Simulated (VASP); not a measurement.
Runs of VASP 6.6.1 on CuC23 (a cell with a defect). The cell holds a defect, 24 atoms: a = 7.566 Å, b = 5.044 Å, c = 5.044 Å, α = 60.00°, β = 60.00°, γ = 60.00°. 

```tsv
task	level	U	fixed moment (μB)	cell	k mesh	grid for exact exchange (PRECFOCK)	screening parameter	mesh quality	moment (μB)	largest force (eV/Å)
single point	PBEsol+U	Cu d U = 5 eV	-	as given	3 × 4 × 4	-	-	coarse	0.01	0.41
single point	HSE06	-	1	as given	2 × 2 × 2	Fast	0.2 1/A	coarse	1.00	(b)
single point	PBEsol+U	Cu d U = 7 eV	1	as given	3 × 4 × 4	-	-	coarse	1.00	(a)
single point	PBEsol+U	Cu d U = 5 eV	1	as given	3 × 5 × 5	-	-	not flagged	1.00	0.15
relaxation of the atoms	PBEsol+U	Cu d U = 5 eV	1	atoms relaxed from: atoms moved at random, drawn with an rms of 0.05 Å	3 × 4 × 4	-	-	coarse	1.00	0.03
```

Alike in all rows: potentials or basis VASP PAW PBE potentials, release 64 (Cu, C); spin collinear, ferromagnetic start; cutoff (eV) 450; smearing gaussian 0.03 eV.

Question: Fill in the values left out.

Answer: (a) 0.11; (b) 0.61.

Caveats: some runs use coarse meshes; the PAW data sets were made with another functional, which shifts forces and pressure a little; the U is typed as a test and isn't derived for this compound (some runs); the total moment is fixed, so each spin has its own Fermi level (some runs); the electronic state changed during the relaxation (some runs).

Wall-clock times with 24 atoms in the input: PBEsol+U single point (3 runs), 5.2 to 5.9 min each; HSE06 single point, 9.2 min; PBEsol+U relaxation, 30 min. They ran on 4 MPI ranks of Intel Xeon Platinum 8488C (Sapphire Rapids). Launch command: `mpirun -np 4 vasp_std > vasp.out`. The times give a sense of scale, and aren't a controlled comparison. The hosts were shared with other jobs.
